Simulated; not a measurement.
Runs of the program on LuH2. Symmetry: Fm-3m, No. 225, cubic system. The conventional cell has a = 5.033 Å, b = 5.033 Å, c = 5.033 Å, α = 90.00°, β = 90.00°, γ = 90.00°. Lu (site symmetry m-3m) is surrounded by 8 H at 2.18 Å. Around H (site symmetry -43m) lie 4 Lu at 2.18 Å.

```csv
task,level,cell,smearing,gap on the mesh (eV),pressure (GPa),relaxed volume (Å³/atom)
single point,PBE,as given,gaussian 0.029 eV,none,-0.7,-
relaxation of cell and atoms,RPBE+D3(BJ),relaxed,fermi-dirac 0.05 eV,-,0.0,8.70
single point,PBE,as given,gaussian 0.03 eV,none,-0.7,-
relaxation of cell and atoms,RPBE+D4,relaxed,fermi-dirac 0.05 eV,none,0.0,9.88
relaxation of cell and atoms,BLYP+D3(BJ),relaxed,fermi-dirac 0.05 eV,-,0.0,(a)
relaxation of cell and atoms,revPBE+D4,relaxed,fermi-dirac 0.05 eV,-,0.0,9.84
relaxation of cell and atoms,revPBE+D3(BJ),relaxed,fermi-dirac 0.05 eV,-,0.0,(b)
relaxation of cell and atoms,BLYP+D4,relaxed,fermi-dirac 0.05 eV,-,0.0,10.03
```

Alike in all rows: potentials or basis built-in PAW; no spin polarisation; k mesh 9 × 9 × 9; cutoff (eV) 420.

Task: Estimate the missing entries.

Result: (a) 10.06; (b) 10.09.

Caveats: the plane-wave basis is chosen anew once the cell has moved, so the energies of steps on either side of that aren't comparable (some runs); the PAW data sets come from PBE, with cores solved anew for the run's functional, which leaves a small shift of forces and pressure (some runs); the volume moved by over 15 % (some runs); the volume moved by -18 % from the deposited cell, more than functionals usually miss (some runs); pairwise dispersion overbinds metals, which lowers pressure and volume (some runs).

A k mesh can miss the band edges, and the runs leave out spin-orbit coupling on Lu.

A gap of «none» marks a metal or a gap under the smearing width.

Wall times with 3 atoms in the input: PBE single point (2 runs), 0.45 to 0.56 s each; revPBE+D3(BJ) cell relaxation, 2.3 s; BLYP+D3(BJ) cell relaxation, 2.4 s; RPBE+D3(BJ) cell relaxation, 3 s; RPBE+D4 cell relaxation, 3.3 s; revPBE+D4 cell relaxation, 3.7 s; BLYP+D4 cell relaxation, 3.7 s. They ran on 2 threads of Intel Xeon 6975P-C (Granite Rapids). This isn't a like-for-like benchmark. The hosts were shared with other jobs. The program was a development build.
